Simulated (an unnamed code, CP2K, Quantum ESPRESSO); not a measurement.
**HfO2: programs and potentials compared**

```
CELL_PARAMETERS angstrom
5.11800 0.00000 0.00000
0.00000 5.18570 0.00000
-0.85866 0.00000 5.21387
ATOMIC_POSITIONS crystal
Hf 0.27550 0.46030 0.70800
Hf 0.72450 0.96030 0.79200
Hf 0.72450 0.53970 0.29200
Hf 0.27550 0.03970 0.20800
O 0.07420 0.16840 0.84670
O 0.92580 0.66840 0.65330
O 0.92580 0.83160 0.15330
O 0.07420 0.33160 0.34670
O 0.44870 0.74190 0.98010
O 0.55130 0.24190 0.51990
O 0.55130 0.25810 0.01990
O 0.44870 0.75810 0.48010
```

Alike in all runs: task band structure; functional PBE; k mesh 5 × 5 × 5; occupations fermi-dirac, width 0.05 eV; no spin polarisation; no spin-orbit coupling. Pressure is positive in compression and, in plane waves, holds the error of the finite cutoff, which the unnamed code's Pulay term estimates and takes out. Gaps are the smaller of the mesh's and the band path's.

```tsv
program and potentials	plane-wave cutoff (eV)	notes	band gap (eV)	pressure (GPa)	largest force (eV/Å)
Quantum ESPRESSO, PseudoDojo 0.5 SR PBE standard	1143	-	4.16	3.36	0.451
unnamed code, SPMS NC	1034	Pulay term of +0.43 GPa included	4.17	3.69	0.451
unnamed code, PseudoDojo standard (PBE files)	1143	Pulay term of +0.04 GPa included	4.16	3.48	0.451
CP2K, POTENTIAL_UZH Hf GTH-PBE-q12, O GTH-PBE-q6; TZVP-MOLOPT-PBE-GTH basis	-	atomic basis	4.14	-0.02	0.377
```

Force on atom 5 (O), eV/Å:

```json
{"program and potentials": "Quantum ESPRESSO, PseudoDojo 0.5 SR PBE standard", "x": "-0.396", "y": "-0.173", "z": "-0.131"}
{"program and potentials": "unnamed code, SPMS NC", "x": "-0.395", "y": "-0.171", "z": "-0.135"}
{"program and potentials": "unnamed code, PseudoDojo standard (PBE files)", "x": "-0.395", "y": "-0.173", "z": "-0.132"}
{"program and potentials": "CP2K, POTENTIAL_UZH Hf GTH-PBE-q12, O GTH-PBE-q6; TZVP-MOLOPT-PBE-GTH basis", "x": "-0.339", "y": "-0.165", "z": "-0.018"}
```

The band gap spans 4.14 (CP2K, POTENTIAL_UZH Hf GTH-PBE-q12, O GTH-PBE-q6; TZVP-MOLOPT-PBE-GTH basis) to 4.17 eV (unnamed code, SPMS NC). The pressure spans -0.02 (CP2K, POTENTIAL_UZH Hf GTH-PBE-q12, O GTH-PBE-q6; TZVP-MOLOPT-PBE-GTH basis) to 3.69 GPa (unnamed code, SPMS NC). The paths' points differ, which is worth about 0.01 eV. Rows in atomic bases carry the error of their basis and grid, which can be large.

Differences between rows come from potentials, basis sets and numerical settings, since the functional is the same but for its coding. Runs on potential files found faulty are left out.

The four runs agree closely on the band gap but not on the mechanical response. In monoclinic HfO2 the gap separates mainly O 2p valence states from Hf 5d conduction states, and potentials that reproduce valence scattering well place these levels almost alike. Their agreement doesn't make the gap accurate: all values lie well below experiment, as expected from a semilocal functional that lacks the derivative discontinuity.

Pressure depends on small energy changes under strain, so it is more sensitive to the potentials and basis. The plane-wave runs all put the cell under compression, which fits PBE's usual tendency to favour a somewhat larger volume. CP2K's -0.02 GPa is therefore weak evidence that the cell is at its PBE equilibrium, and probably reflects an offsetting contribution from its basis or potentials. The force on atom 5 also differs unevenly, with CP2K close to the others along y but giving only -0.018 eV/Å along z. The sizeable forces in every run show that the atomic positions are not relaxed for PBE, whatever the pressure.

Wall-clock times with 12 atoms in the input: PBE band structure in the unnamed code (2 runs), 50 s to 4.2 min each on 2 threads. They ran on AMD EPYC 9B45 (Zen 5) or Arm Neoverse V2. The hosts were shared, and the unnamed code was a development build. The version of Quantum ESPRESSO was 7.5.
